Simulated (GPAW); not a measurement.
# Li3Sb (Fm-3m) in GPAW: reference runs

Aim: a first look at Li3Sb with PBE, on the cell as given and on a disturbed one.

Everything below comes from runs of GPAW 26.7.0. Logs are shortened: lines on timing, memory, paths and dates and some standing lists are left out, and cuts for length are marked. The log counts tension as positive stress, the text compression.

## 1. The crystal as given

The structure is cubic, space group Fm-3m (No. 225). The conventional cell has a = 6.545 Å, b = 6.545 Å, c = 6.545 Å, α = 90.00°, β = 90.00°, γ = 90.00°. Sb (site symmetry m-3m) has 8 Li at 2.83 Å as nearest neighbours. Around Li (site symmetry -43m) lie 4 Sb at 2.83 Å and 4 Li at 2.83 Å. Li (site symmetry m-3m) has 8 Li at 2.83 Å as nearest neighbours.

The cell comes from a database or a generator and needn't be the stable form of this composition.

## 2. Single point, PBE

File run.py:

```python
from ase import Atoms
from ase.dft.bandgap import bandgap
from ase.io import write
from ase.units import Bohr, GPa
from gpaw import GPAW, PW
from gpaw.elf import elf_from_dft_calculation

atoms = Atoms(['Sb', 'Li', 'Li', 'Li'],
              cell=[[0.0, 3.2724613356, 3.2724613356],
                    [3.2724613356, 0.0, 3.2724613356],
                    [3.2724613356, 3.2724613356, 0.0]],
              scaled_positions=[[0.0, 0.0, 0.0],
                                [0.25, 0.25, 0.25],
                                [0.75, 0.75, 0.75],
                                [0.5, 0.5, 0.5]],
              pbc=True)

calc = GPAW(mode=PW(800),
            xc='PBE',
            kpts={'size': (7, 7, 7), 'gamma': True},
            occupations={'name': 'fermi-dirac', 'width': 0.05},
            nbands=20,
            convergence={'density': 1e-05, 'energy': 1e-05},
            maxiter=150,
            txt='gpaw.txt')
atoms.calc = calc
energy = atoms.get_potential_energy()
forces = atoms.get_forces()
stress = atoms.get_stress()
calc.write('gs.gpw')
write('result.traj', atoms)
print(f'Energy: {energy:.6f} eV')
print('Forces (eV/A):')
print(forces.round(4))
print('Stress (GPa):', (stress / GPa).round(3))
print('Fermi level:', round(calc.get_fermi_level(), 4), 'eV')
print(f'Gap: {bandgap(calc)[0]:.4f} eV, direct: {bandgap(calc, direct=True)[0]:.4f} eV')

# fields on the real-space grid
write('density.cube', atoms, data=calc.get_pseudo_density() * Bohr**3)
write('potential.cube', atoms, data=calc.get_electrostatic_potential())
write('elf.cube', atoms, data=elf_from_dft_calculation(calc).data)
```

Potentials or basis: GPAW PAW data sets (gpaw-data 1.2.1), pw.

Started as:

```bash
$ OMP_NUM_THREADS=1 python run.py
```

gpaw.txt:

```text
__  _  _
 | _ |_)|_||  |
 |__||  | ||/\| - 26.7.0

Input parameters:
  mode=PW(ecut=800.0),
  convergence={'density': 1e-05, 'energy': 1e-05},
  kpts=MonkhorstPack(size=(7, 7, 7), gamma=True),
  maxiter=150,
  nbands=20,
  occupations=Occupations(name='fermi-dirac', width=0.05),
  xc=XC(name='PBE')

Diagonalizing LCAO Hamiltonian
Converting LCAO to pw mode

                      Li

                 Li

            Li

       Sb

Atoms  # Å, Bohr magnetons
|   | symbol |        x |        y |        z |    initial magnetic moments |
|---|--------|----------|----------|----------|-----------------------------|
| 0 |     Sb | 0.000000 | 0.000000 | 0.000000 | ( 0.0000,  0.0000,  0.0000) |
| 1 |     Li | 1.636231 | 1.636231 | 1.636231 | ( 0.0000,  0.0000,  0.0000) |
| 2 |     Li | 4.908692 | 4.908692 | 4.908692 | ( 0.0000,  0.0000,  0.0000) |
| 3 |     Li | 3.272461 | 3.272461 | 3.272461 | ( 0.0000,  0.0000,  0.0000) |

Unit cell  # Å
| periodic |        x |        y |        z |  lengths |    angles |
|----------|----------|----------|----------|----------|-----------|
|      yes | 0.000000 | 3.272461 | 3.272461 | 4.627959 | 60.000000 |
|      yes | 3.272461 | 0.000000 | 3.272461 | 4.627959 | 60.000000 |
|      yes | 3.272461 | 3.272461 | 0.000000 | 4.627959 | 60.000000 |

Number of symmetries: 48
Symmetry operations  # r_c * U_cc + t_c -> r_c
|    | kind |            matrix            |
|----|------|------------------------------|
|  0 |  σ   |  1, 0, 0,  1, 0,-1,  1,-1, 0 |
|  1 |  C2  |  1, 0, 0,  1,-1, 0,  1, 0,-1 |
|  2 |  E   |  1, 0, 0,  0, 1, 0,  0, 0, 1 |
|  3 |  σ   |  1, 0, 0,  0, 0, 1,  0, 1, 0 |
|  4 |  C4  |  1, 0,-1,  1, 0, 0,  1,-1, 0 |
|  5 |  S6  |  1, 0,-1,  1,-1, 0,  1, 0, 0 |
|  6 |  σ   |  1, 0,-1,  0, 1,-1,  0, 0,-1 |
|  7 |  C3  |  1, 0,-1,  0, 0,-1,  0, 1,-1 |
|  8 |  S6  |  1,-1, 0,  1, 0, 0,  1, 0,-1 |
|  9 |  C4  |  1,-1, 0,  1, 0,-1,  1, 0, 0 |
| 10 |  C3  |  1,-1, 0,  0,-1, 1,  0,-1, 0 |
| 11 |  σ   |  1,-1, 0,  0,-1, 0,  0,-1, 1 |
| 12 |  σ   |  0, 1, 0,  1, 0, 0,  0, 0, 1 |
| 13 |  C4  |  0, 1, 0,  0, 1,-1, -1, 1, 0 |
| 14 |  C3  |  0, 1, 0,  0, 0, 1,  1, 0, 0 |
| 15 |  S6  |  0, 1, 0, -1, 1, 0,  0, 1,-1 |
| 16 |  C2  |  0, 1,-1,  1, 0,-1,  0, 0,-1 |
| 17 |  σ   |  0, 1,-1,  0, 1, 0, -1, 1, 0 |
| 18 |  S4  |  0, 1,-1,  0, 0,-1,  1, 0,-1 |
| 19 |  C4  |  0, 1,-1, -1, 1, 0,  0, 1, 0 |
| 20 |  C3  |  0, 0, 1,  1, 0, 0,  0, 1, 0 |
| 21 |  σ   |  0, 0, 1,  0, 1, 0,  1, 0, 0 |
| 22 |  S6  |  0, 0, 1,  0,-1, 1, -1, 0, 1 |
| 23 |  C4  |  0, 0, 1, -1, 0, 1,  0,-1, 1 |
| 24 |  S4  |  0, 0,-1,  1, 0,-1,  0, 1,-1 |
| 25 |  C3  |  0, 0,-1,  0, 1,-1,  1, 0,-1 |
| 26 |  C2  |  0, 0,-1,  0,-1, 0, -1, 0, 0 |
| 27 |  S6  |  0, 0,-1, -1, 0, 0,  0,-1, 0 |
| 28 |  S4  |  0,-1, 1,  1,-1, 0,  0,-1, 0 |
| 29 |  C4  |  0,-1, 1,  0, 0, 1, -1, 0, 1 |
| 30 |  C2  |  0,-1, 1,  0,-1, 0,  1,-1, 0 |
| 31 |  σ   |  0,-1, 1, -1, 0, 1,  0, 0, 1 |
| 32 |  C3  |  0,-1, 0,  1,-1, 0,  0,-1, 1 |
| 33 |  S6  |  0,-1, 0,  0, 0,-1, -1, 0, 0 |
| 34 |  S4  |  0,-1, 0,  0,-1, 1,  1,-1, 0 |
| 35 |  C2  |  0,-1, 0, -1, 0, 0,  0, 0,-1 |
| 36 |  C2  | -1, 1, 0,  0, 1, 0,  0, 1,-1 |
| 37 |  S6  | -1, 1, 0,  0, 1,-1,  0, 1, 0 |
| 38 |  S4  | -1, 1, 0, -1, 0, 1, -1, 0, 0 |
| 39 |  C3  | -1, 1, 0, -1, 0, 0, -1, 0, 1 |
| 40 |  S6  | -1, 0, 1,  0, 0, 1,  0,-1, 1 |
| 41 |  C2  | -1, 0, 1,  0,-1, 1,  0, 0, 1 |
| 42 |  C3  | -1, 0, 1, -1, 1, 0, -1, 0, 0 |
| 43 |  S4  | -1, 0, 1, -1, 0, 0, -1, 1, 0 |
| 44 |  C2  | -1, 0, 0,  0, 0,-1,  0,-1, 0 |
| 45 |  i   | -1, 0, 0,  0,-1, 0,  0, 0,-1 |
| 46 |  σ   | -1, 0, 0, -1, 1, 0, -1, 0, 1 |
| 47 |  C2  | -1, 0, 0, -1, 0, 1, -1, 1, 0 |

BZ-sampling:
  Number of BZ points: 343
  Number of IBZ points: 20

  Monkhorst-Pack size: [7, 7, 7]
  Monkhorst-Pack shift: [0, 0, 0]

K-points  # in reciprocal-cell coordinates
|     |                                coordinates |     weight |
|-----|--------------------------------------------|------------|
|   0 | (  0.00000000,   0.00000000,   0.00000000) | 0.00291545 |
|   1 | (  0.14285714,   0.14285714,   0.00000000) | 0.01749271 |
|   2 | (  0.14285714,   0.14285714,   0.14285714) | 0.02332362 |
|   3 | (  0.28571429,   0.14285714,   0.14285714) | 0.03498542 |
|   4 | (  0.28571429,   0.28571429,   0.00000000) | 0.01749271 |
|   5 | (  0.28571429,   0.28571429,   0.14285714) | 0.06997085 |
|   6 | (  0.28571429,   0.28571429,   0.28571429) | 0.02332362 |
|   7 | (  0.42857143,  -0.28571429,  -0.28571429) | 0.03498542 |
|   8 | (  0.42857143,   0.28571429,  -0.42857143) | 0.13994169 |
|   9 | (  0.42857143,   0.28571429,  -0.28571429) | 0.06997085 |
| ... |                                            |            |
|  19 | (  0.42857143,   0.42857143,   0.42857143) | 0.02332362 |

Plane wave coefficients: 3647
Cutoff: 800.0 eV

Spin-components: 1 (collinear spins)
Bands:           20
Projectors:      15
Spin-degeneracy: 2
Datatype:        complex128

Parallelization:
  kpt:    1
  domain: 1
  band:   1

Density:
  Valence electrons: 18.0
  Components: 1
  Grid points: [32 32 32]
  Charge: 0.0  # |e|

Potential:
  Grid points: [32 32 32]

species:
  Sb:
    name:    Antimony
    Z:       51.0
    valence: 15
    core:    36
    charge:  0.0  # [|e|]
    compensation charges:
      type: gauss
      rc: 0.36  # [Å]
      lmax: 2
    cutoffs:
      filter: 2.23  # [Å]
      core: 2.23  # [Å]
    projectors
    | kind |    occ | energy [eV] | rcut [Å] |
    |------|--------|-------------|----------|
    |   5s |  2.000 |     -12.815 |    1.154 |
    |   5p |  3.000 |      -4.830 |    1.233 |
    |   4d | 10.000 |     -33.514 |    1.196 |
    |    s |        |      14.396 |    1.154 |
    |    p |        |      22.381 |    1.233 |
    |    d |        |      -6.303 |    1.196 |

    Using partial waves for Sb as LCAO basis

  Li:
    name:    Lithium
    Z:       3.0
    valence: 1
    core:    2
    charge:  0.0  # [|e|]
    compensation charges:
      type: gauss
      rc: 0.33  # [Å]
      lmax: 2
    cutoffs:
      filter: 1.91  # [Å]
      core: 2.55  # [Å]
    projectors
    | kind |    occ | energy [eV] | rcut [Å] |
    |------|--------|-------------|----------|
    |   2s |  1.000 |      -2.874 |    1.058 |
    |   2p |  0.000 |      -1.090 |    1.058 |
    |    s |        |      24.337 |    1.058 |

    Using partial waves for Li as LCAO basis

Reference energy: -176889.921709  # eV

eigensolver:
  PPCG
  Converge bands: occupied
  niter=2

density mixing:
  MSR1-Mixer
  Pratt-step length: 0.05
  Maximum mixing coefficient: 0.75
  Old densities: 10
  SVD Regularization: 0.005
  Good broyden scale: 1.0
  Trust region scale: 1.0
  Backstep threshold: 4.0
  History deletion threshold: 6.0
  Fourier metric: weight=20.0, sigma=0.015

occupation numbers:
  Fermi-Dirac:
    width: 0.0500  # eV

poisson solver:
  ecut: 6400.0  # eV

xc functional:
  name: PBE with 2 nearest neighbor stencil

convergence criteria:
[... 6 lines left out ...]
|iter     | |      energy | eigst |  dens |
|---------|-|-------------|-------|-------|
|iter:   1| |  -12.816801 | +0.47 |       |
|iter:   2| |  -12.792495 | -2.12 | -1.36 |
|iter:   3| |  -12.675278 | -2.00 | -1.39 |
|iter:   4| |  -12.675023 | -2.80 | -1.86 |
|iter:   5| |  -12.675523 | -3.84 | -2.43 |
|iter:   6| |  -12.675577 | -4.97 | -3.09 |
|iter:   7| |  -12.675576c| -6.18 | -3.98 |
|iter:   8| |  -12.675576c| -7.38 | -4.55 |
|iter:   9| |  -12.675576c| -8.24c| -5.64c|

Converged in 9 steps
Energy contributions relative to reference atoms: (reference = -176889.921709)

Energy contributions:
  Kinetic:           6.210010
  Coulomb:          -5.737109
  Zero:              0.176419
  External:          0.000000
  Xc:              -13.324892
  Entropy:          -0.000010
  Spinorbit:         0.000000
  ----------------------------
  Free energy:     -12.675581
  Extrapolated:    -12.675576

dipole moment: (-23.623300, -23.623300, -23.623300)  # |e|*Ang

Fermi level: 4.037
Eigenvalues  # (at kpt = [0.000, 0.000, 0.000])
| band index |      eig [eV] | occ [0-2] |
|------------|---------------|-----------|
|          0 |       -24.261 |     2.000 |
|          1 |       -24.261 |     2.000 |
|          2 |       -24.261 |     2.000 |
|          3 |       -24.252 |     2.000 |
|          4 |       -24.252 |     2.000 |
|          5 |        -5.666 |     2.000 |
[... 9 lines left out ...]
|         15 |         8.637 |     0.000 |
|         16 |        10.893 |     0.000 |
|        ... |               |           |
|         19 |        17.327 |     0.000 |

Gap: 0.812 eV
Transition (v -> c):
  (s=0, k=0, n=8, [0.00, 0.00, 0.00]) -> (s=0, k=16, n=9, [0.43, 0.43, 0.00])
Direct/indirect transitions are different
Direct gap: 2.309 eV
Transition at: (s=0, k=0, n=8, [0.00, 0.00, 0.00])

Forces  # eV/Ang
|        x |        y |        z |
|----------|----------|----------|
| -0.00000 |  0.00000 | -0.00000 |  # Sb   0
| -0.00000 |  0.00000 |  0.00000 |  # Li   1
|  0.00000 | -0.00000 |  0.00000 |  # Li   2
| -0.00000 |  0.00000 | -0.00000 |  # Li   3

Stress tensor  # eV/Ang^3
|         x |         y |         z |
|-----------|-----------|-----------|
| -0.001455 | -0.000000 |  0.000000 |
| -0.000000 | -0.001455 |  0.000000 |
|  0.000000 |  0.000000 | -0.001455 |

# Writing to gs.gpw (mode='')
```

Wall time 22 s (1 thread of Arm Neoverse V2, shared host); peak memory 0.21 GiB.

What came out:

```yaml
Free_energy: -12.6756 eV
Pressure: 0.2 GPa
Band_gap_on_the_k_mesh: 0.81 eV, indirect (least direct gap 2.31 eV)
```

Caveat: spin-orbit coupling is left out, which moves the levels of the heavy elements; an odd mesh through Γ misses points on the zone boundary, where band edges often lie.

## 3. Single point, PBE (atoms moved at random, drawn with an rms of 0.05 Å)

File run.py:

```python
from ase import Atoms
from ase.dft.bandgap import bandgap
from ase.io import write
from ase.units import GPa
from gpaw import GPAW, PW

atoms = Atoms(['Sb', 'Li', 'Li', 'Li'],
              cell=[[0.0, 3.2724613356, 3.2724613356],
                    [3.2724613356, 0.0, 3.2724613356],
                    [3.2724613356, 3.2724613356, 0.0]],
              scaled_positions=[[0.004428, 0.009346, 0.000828],
                                [0.248685, 0.264071, 0.2402],
                                [0.742954, 0.753602, 0.75282],
                                [0.507951, 0.49083, 0.491249]],
              pbc=True)

calc = GPAW(mode=PW(800),
            xc='PBE',
            kpts={'size': (7, 7, 7), 'gamma': True},
            occupations={'name': 'fermi-dirac', 'width': 0.05},
            nbands=20,
            convergence={'density': 1e-05, 'energy': 1e-05},
            maxiter=150,
            txt='gpaw.txt')
atoms.calc = calc
energy = atoms.get_potential_energy()
forces = atoms.get_forces()
stress = atoms.get_stress()
calc.write('gs.gpw')
write('result.traj', atoms)
print(f'Energy: {energy:.6f} eV')
print('Forces (eV/A):')
print(forces.round(4))
print('Stress (GPa):', (stress / GPa).round(3))
print('Fermi level:', round(calc.get_fermi_level(), 4), 'eV')
print(f'Gap: {bandgap(calc)[0]:.4f} eV, direct: {bandgap(calc, direct=True)[0]:.4f} eV')
```

Potentials or basis: GPAW PAW data sets (gpaw-data 1.2.1), pw.

Started as:

```bash
$ OMP_NUM_THREADS=1 python run.py
```

gpaw.txt:

```text
__  _  _
 | _ |_)|_||  |
 |__||  | ||/\| - 26.7.0

Input parameters:
  mode=PW(ecut=800.0),
  convergence={'density': 1e-05, 'energy': 1e-05},
  kpts=MonkhorstPack(size=(7, 7, 7), gamma=True),
  maxiter=150,
  nbands=20,
  occupations=Occupations(name='fermi-dirac', width=0.05),
  xc=XC(name='PBE')

Diagonalizing LCAO Hamiltonian
Converting LCAO to pw mode

                      Li

                 Li

            Li

       Sb

Atoms  # Å, Bohr magnetons
|   | symbol |        x |        y |        z |    initial magnetic moments |
|---|--------|----------|----------|----------|-----------------------------|
| 0 |     Sb | 0.033294 | 0.017200 | 0.045075 | ( 0.0000,  0.0000,  0.0000) |
| 1 |     Li | 1.650207 | 1.599857 | 1.677974 | ( 0.0000,  0.0000,  0.0000) |
| 2 |     Li | 4.929708 | 4.894863 | 4.897422 | ( 0.0000,  0.0000,  0.0000) |
| 3 |     Li | 3.213816 | 3.269843 | 3.268472 | ( 0.0000,  0.0000,  0.0000) |

Unit cell  # Å
[... 160 lines left out ...]
  Zero:              0.176371
  External:          0.000000
  Xc:              -13.342574
  Entropy:          -0.000010
  Spinorbit:         0.000000
  ----------------------------
  Free energy:     -12.665153
  Extrapolated:    -12.665148

dipole moment: (-23.134066, -23.431179, -22.945318)  # |e|*Ang

Fermi level: 4.038
Eigenvalues  # (at kpt = [0.000, 0.000, 0.000])
| band index |      eig [eV] | occ [0-2] |
|------------|---------------|-----------|
|          0 |       -24.261 |     2.000 |
|          1 |       -24.261 |     2.000 |
|          2 |       -24.261 |     2.000 |
|          3 |       -24.252 |     2.000 |
|          4 |       -24.252 |     2.000 |
|          5 |        -5.667 |     2.000 |
[... 9 lines left out ...]
|         15 |         8.704 |     0.000 |
|         16 |        10.893 |     0.000 |
|        ... |               |           |
|         19 |        17.247 |     0.000 |

Gap: 0.781 eV
Transition (v -> c):
  (s=0, k=0, n=8, [0.00, 0.00, 0.00]) -> (s=0, k=24, n=9, [0.00, 0.43, 0.43])
Direct/indirect transitions are different
Direct gap: 2.275 eV
Transition at: (s=0, k=0, n=8, [0.00, 0.00, 0.00])

Forces  # eV/Ang
|        x |        y |        z |
|----------|----------|----------|
| -0.03485 | -0.13646 | -0.09583 |  # Sb   0
| -0.00784 |  0.11123 | -0.02889 |  # Li   1
| -0.03851 |  0.04971 |  0.10986 |  # Li   2
|  0.08120 | -0.02448 |  0.01485 |  # Li   3

Stress tensor  # eV/Ang^3
|         x |         y |         z |
|-----------|-----------|-----------|
| -0.002063 | -0.000359 | -0.000089 |
| -0.000359 | -0.001737 | -0.000109 |
| -0.000089 | -0.000109 | -0.001908 |

# Writing to gs.gpw (mode='')
```

stdout:

```text
Energy: -12.665148 eV
Forces (eV/A):
[[-0.0349 -0.1365 -0.0958]
 [-0.0078  0.1112 -0.0289]
 [-0.0385  0.0497  0.1099]
 [ 0.0812 -0.0245  0.0148]]
Stress (GPa): [-0.331 -0.278 -0.306 -0.017 -0.014 -0.058]
Fermi level: 4.0377 eV
Gap: 0.7811 eV, direct: 2.2752 eV
```

Run time: 2.7 min. Hardware: 1 thread of Arm Neoverse V2, shared host; peak memory 0.51 GiB.

Results:

```
Free energy            : -12.6652 eV
Pressure               : 0.3 GPa
Largest force          : 0.170 eV/Å
Band gap on the k mesh : 0.78 eV, indirect (least direct gap 2.28 eV)
```

Forces in eV/Å, atoms in the order of the input:
```
Sb  -0.035 -0.136 -0.096
Li  -0.008  0.111 -0.029
Li  -0.039  0.050  0.110
Li   0.081 -0.024  0.015
```

Stress tensor (GPa, compression positive):
```
0.33 0.06 0.01
0.06 0.28 0.02
0.01 0.02 0.31
```

Caveat: spin-orbit coupling is left out, which moves the levels of the heavy elements; an odd mesh through Γ misses points on the zone boundary, where band edges often lie.
